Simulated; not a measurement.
Li2S with arsenic replacing S: do the settings matter for the field gradients?

Cell: a supercell of Li2S (antifluorite type, Fm-3m) built from a Materials Project structure (computed, not necessarily an observed phase), with all atoms left at the host's positions.

Space group Fm-3m (No. 225); a = 11.3407 Å.

```
site  Wyckoff  site symmetry       x       y       z
 Li1      32f            .3m  0.3750  0.3750  0.3750
 Li4      32f            .3m  0.8750  0.6250  0.6250
  As       4a           m-3m  0.0000  0.0000  0.0000
 S18      24d           m.mm  0.2500  0.2500  0.0000
 S24       4b           m-3m  0.5000  0.5000  0.5000
```

One atom of each set is listed; the run and its k-mesh use a cell of 24 atoms with edges of 8.02, 8.02, 8.02 Å.

Reference run. All values are calculated (DFT, PBE, plane waves and PAW, scalar-relativistic, 420 eV cutoff, Γ-centred 3×3×3 k-points, Fermi–Dirac smearing 0.01 eV, cell charge -1), not measured.

Task: The input is changed as follows: `accuracy`: not typed → medium; `hamiltonian.xc`: pbe → rpbe. What happens to V_zz (10²¹ V/m²) and η?

Result: 

| site | V_zz reference | η reference | V_zz changed | η changed |
| --- | --- | --- | --- | --- |
| Li4 | -0.100 | 0.00 | -0.099 | 0.00 |
| As | 0.00 | – | 0.00 | – |
| S18 | -1.90 | 0.07 | -1.86 | 0.08 |

The largest change of V_zz is on S18, from -1.90 to -1.86. In per cent, |V_zz| changes by -2 on S (all sites that start above 0.5). Other sites with |V_zz| of 0.02 or less aren't listed. SCF iterations: 8 and 8.

On the reference run: The defect repeats with the cell of 24 atoms, so it feels its images: sites between two images don't show the values beside a lone defect, and zeros or small values of η there can come from the images' arrangement. A uniform background compensates the cell's charge. With these PAW files V_zz is typically within 2 to 3 % of all-electron values, but misses above 10 % occur on Li. The neighbours have not yet relaxed around the defect (largest force 0.11 eV/Å), so a real crystal will differ.

Cost: of two timed runs behind this (inputs of 24 atoms), the shorter needed 17 s of wall time and the longer 18 s, on one thread of Arm Neoverse V1. Launch command: `dft run input.yaml --threads 1 --pin off --max-ram 2560MiB --backend cpu --events-out ev --progress --plain --runs-dir out`. The machines were shared with other jobs. The program was a development build.
